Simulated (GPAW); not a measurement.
# MoP (P-6m2) in GPAW: notebook, part 2 of 2

GPAW 26.7.0. The steps go on from the part before.

### Step 3. Relaxation of cell and atoms, PBEint

run.py reads:

```python
from ase.filters import FrechetCellFilter
from ase.io import read, write
from ase.optimize import BFGS
from gpaw import GPAW, PW, setup_paths

setup_paths.insert(0, '.')

atoms = read('MoP.cif')

calc = GPAW(mode=PW(600),
            xc='GGA_X_PBEINT+GGA_C_PBEINT',
            kpts={'size': (7, 7, 6), 'gamma': True},
            occupations={'name': 'fermi-dirac', 'width': 0.05},
            nbands=20,
            convergence={'density': 1e-06, 'energy': 1e-06, 'eigenstates': 1e-10},
            maxiter=150,
            txt='gpaw.txt')
atoms.calc = calc
opt = BFGS(FrechetCellFilter(atoms), trajectory='relax.traj', logfile='-')
done = opt.run(fmax=0.02, steps=60)
calc.write('gs.gpw')
write('result.traj', atoms)
print('Converged:', done)
print('Cell:', atoms.cell.cellpar().round(4))
print('Volume:', round(atoms.get_volume(), 4))
print(atoms.get_scaled_positions().round(5))
```

MoP.cif reads:

```cif
data_MoP
_cell_length_a 3.22300000
_cell_length_b 3.22300000
_cell_length_c 3.19100000
_cell_angle_alpha 90.00000000
_cell_angle_beta 90.00000000
_cell_angle_gamma 120.00000000
_space_group_name_H-M_alt 'P1'
_space_group_name_Hall 'P 1'
_space_group_IT_number 1
loop_
_space_group_symop_operation_xyz
'x,y,z'
loop_
_atom_site_label
_atom_site_type_symbol
_atom_site_symmetry_multiplicity
_atom_site_Wyckoff_symbol
_atom_site_fract_x
_atom_site_fract_y
_atom_site_fract_z
_atom_site_occupancy
Mo1 Mo 1 a 0.0000000000 0.0000000000 0.0000000000 1
P1 P 1 a 0.3333333333 0.6666666667 0.5000000000 1
```

Potentials or basis: PAW data sets generated in the run's folder for this functional, pw.

Command:

```bash
$ gpaw-setup -f GGA_X_PBEINT+GGA_C_PBEINT Mo P
$ OMP_NUM_THREADS=1 python run.py
```

gpaw.txt:

```text
__  _  _
 | _ |_)|_||  |
 |__||  | ||/\| - 26.7.0

Input parameters:
  mode=PW(ecut=600.0),
  convergence={'density': 1e-06, 'energy': 1e-06, 'eigenstates': 1e-10},
  kpts=MonkhorstPack(size=(7, 7, 6), gamma=True),
  maxiter=150,
  nbands=20,
  occupations=Occupations(name='fermi-dirac', width=0.05),
  xc=XC(name='GGA_X_PBEINT+GGA_C_PBEINT')

Diagonalizing LCAO Hamiltonian
Converting LCAO to pw mode

         P

       Mo

Atoms  # Å, Bohr magnetons
|   | symbol |         x |        y |        z |    initial magnetic moments |
|---|--------|-----------|----------|----------|-----------------------------|
| 0 |     Mo |  0.000000 | 0.000000 | 0.000000 | ( 0.0000,  0.0000,  0.0000) |
| 1 |      P | -0.000000 | 1.860800 | 1.595500 | ( 0.0000,  0.0000,  0.0000) |

Unit cell  # Å
| periodic |         x |        y |        z |  lengths |     angles |
|----------|-----------|----------|----------|----------|------------|
|      yes |  3.223000 | 0.000000 | 0.000000 | 3.223000 |  90.000000 |
|      yes | -1.611500 | 2.791200 | 0.000000 | 3.223000 |  90.000000 |
|      yes |  0.000000 | 0.000000 | 3.191000 | 3.191000 | 120.000000 |

Number of symmetries: 12
Symmetry operations  # r_c * U_cc + t_c -> r_c
|    | kind |            matrix            |
|----|------|------------------------------|
|  0 |  σ   |  1, 1, 0,  0,-1, 0,  0, 0, 1 |
|  1 |  C2  |  1, 1, 0,  0,-1, 0,  0, 0,-1 |
|  2 |  E   |  1, 0, 0,  0, 1, 0,  0, 0, 1 |
|  3 |  σ   |  1, 0, 0,  0, 1, 0,  0, 0,-1 |
|  4 |  C3  |  0, 1, 0, -1,-1, 0,  0, 0, 1 |
|  5 |  S3  |  0, 1, 0, -1,-1, 0,  0, 0,-1 |
|  6 |  σ   |  0,-1, 0, -1, 0, 0,  0, 0, 1 |
|  7 |  C2  |  0,-1, 0, -1, 0, 0,  0, 0,-1 |
|  8 |  σ   | -1, 0, 0,  1, 1, 0,  0, 0, 1 |
[... 135 lines left out ...]
SCF iterations
|iter     | |      energy | eigst |  dens |
|---------|-|-------------|-------|-------|
|iter:   1| |  -20.146122 | +0.55 |       |
|iter:   2| |  -19.799775 | -1.88 | -0.98 |
|iter:   3| |  -18.957796 | -1.23 | -1.04 |
|iter:   4| |  -18.945872 | -2.97 | -1.64 |
|iter:   5| |  -18.945975 | -3.29 | -1.92 |
|iter:   6| |  -18.945932 | -4.63 | -2.60 |
|iter:   7| |  -18.945939 | -5.86 | -3.38 |
|iter:   8| |  -18.945939c| -7.50 | -4.12 |
|iter:   9| |  -18.945939c| -9.01 | -4.90 |
|iter:  10| |  -18.945939c|-10.36c| -5.53 |
|iter:  11| |  -18.945939c|-11.15c| -6.30c|

Converged in 11 steps
Energy contributions relative to reference atoms: (reference = -119364.951898)

Energy contributions:
  Kinetic:          -6.949056
  Coulomb:           3.247607
  Zero:             -0.351546
[... 80 lines left out ...]
|  7 |  C2  |  0,-1, 0, -1, 0, 0,  0, 0,-1 |
|  8 |  σ   | -1, 0, 0,  1, 1, 0,  0, 0, 1 |
[... 135 lines left out ...]
SCF iterations
|iter     | |      energy | eigst |  dens |
|---------|-|-------------|-------|-------|
|iter:   1| |  -18.948195 | -2.56 |       |
|iter:   2| |  -18.947957 | -4.97 | -2.58 |
|iter:   3| |  -18.947373 | -4.65 | -2.64 |
|iter:   4| |  -18.947363 | -5.97 | -3.18 |
|iter:   5| |  -18.947376c| -6.33 | -3.57 |
|iter:   6| |  -18.947377c| -7.15 | -3.98 |
|iter:   7| |  -18.947377c| -8.95 | -5.00 |
|iter:   8| |  -18.947377c|-10.16c| -5.52 |
|iter:   9| |  -18.947377c|-11.07c| -6.33c|

Converged in 9 steps
Energy contributions relative to reference atoms: (reference = -119364.951898)

Energy contributions:
  Kinetic:          -6.295216
  Coulomb:           2.735447
  Zero:             -0.352900
  External:          0.000000
  Xc:              -15.030127
  Entropy:          -0.009163
  Spinorbit:         0.000000
  ----------------------------
  Free energy:     -18.951959
  Extrapolated:    -18.947377
[... 27 lines left out ...]
No gap
No difference between direct/indirect transitions

Stress tensor  # eV/Ang^3
|         x |         y |        z |
|-----------|-----------|----------|
|  0.005371 | -0.000000 | 0.000000 |
| -0.000000 |  0.005371 | 0.000000 |
|  0.000000 |  0.000000 | 0.011841 |

Forces  # eV/Ang
|        x |       y |       z |
|----------|---------|---------|
| -0.00000 | 0.00000 | 0.00000 |  # Mo   0
|  0.00000 | 0.00000 | 0.00000 |  # P    1

Interpolating wave functions to new cell

         P

       Mo

Atoms  # Å, Bohr magnetons
|   | symbol |         x |         y |        z |    initial magnetic moments |
|---|--------|-----------|-----------|----------|-----------------------------|
| 0 |     Mo | -0.000000 | -0.000000 | 0.000000 | ( 0.0000,  0.0000,  0.0000) |
| 1 |      P | -0.000000 |  1.856495 | 1.587863 | ( 0.0000,  0.0000,  0.0000) |

Unit cell  # Å
| periodic |         x |         y |        z |  lengths |     angles |
|----------|-----------|-----------|----------|----------|------------|
|      yes |  3.215544 |  0.000000 | 0.000000 | 3.215544 |  90.000000 |
|      yes | -1.607772 |  2.784743 | 0.000000 | 3.215544 |  90.000000 |
|      yes | -0.000000 | -0.000000 | 3.175726 | 3.175726 | 120.000000 |

Number of symmetries: 12
Symmetry operations  # r_c * U_cc + t_c -> r_c
|    | kind |            matrix            |
|----|------|------------------------------|
|  0 |  σ   |  1, 1, 0,  0,-1, 0,  0, 0, 1 |
|  1 |  C2  |  1, 1, 0,  0,-1, 0,  0, 0,-1 |
|  2 |  E   |  1, 0, 0,  0, 1, 0,  0, 0, 1 |
|  3 |  σ   |  1, 0, 0,  0, 1, 0,  0, 0,-1 |
|  4 |  C3  |  0, 1, 0, -1,-1, 0,  0, 0, 1 |
|  5 |  S3  |  0, 1, 0, -1,-1, 0,  0, 0,-1 |
|  6 |  σ   |  0,-1, 0, -1, 0, 0,  0, 0, 1 |
|  7 |  C2  |  0,-1, 0, -1, 0, 0,  0, 0,-1 |
|  8 |  σ   | -1, 0, 0,  1, 1, 0,  0, 0, 1 |
[... 189 lines left out ...]
No gap
No difference between direct/indirect transitions

Stress tensor  # eV/Ang^3
|         x |         y |        z |
|-----------|-----------|----------|
| -0.001016 | -0.000000 | 0.000000 |
| -0.000000 | -0.001016 | 0.000000 |
|  0.000000 |  0.000000 | 0.000849 |

Forces  # eV/Ang
|        x |        y |       z |
|----------|----------|---------|
| -0.00000 | -0.00000 | 0.00000 |  # Mo   0
|  0.00000 |  0.00000 | 0.00000 |  # P    1

# Writing to gs.gpw (mode='')
```

What came out:

```
Free energy                            : -18.9525 eV
Relaxed volume                         : 14.22 Å³/atom
Relaxed cell                           : a = 3.216 Å, b = 3.216 Å, c = 3.176 Å, α = 90.00°, β = 90.00°, γ = 120.00°
Space group after relaxing (to 0.05 Å) : P-6m2 (No. 187)
Energy gained by relaxing              : 1.0 meV/atom
Ionic steps                            : 3
Pressure after relaxing                : 0.1 GPa
Band gap on the k mesh                 : none (metal or under the smearing width)
```

The path:
| step | energy change (eV) | largest force (eV/Å) | pressure (GPa) | volume (Å³) |
| --- | --- | --- | --- | --- |
| 1 | 0.0000 | 0.0000 | -2.23 | 28.71 |
| 2 | -0.0014 | 0.0000 | -1.21 | 28.58 |
| 3 | -0.0020 | 0.0000 | 0.06 | 28.44 |

Final structure:
```
Mo P
1.0
     3.21554    0.00000    0.00000
    -1.60777    2.78474    0.00000
     0.00000    0.00000    3.17573
Mo P
1 1
Direct
  0.00000 0.00000 0.00000
  0.33333 0.66667 0.50000
```

Caveat: the real-space grid changes only in steps as the cell moves.
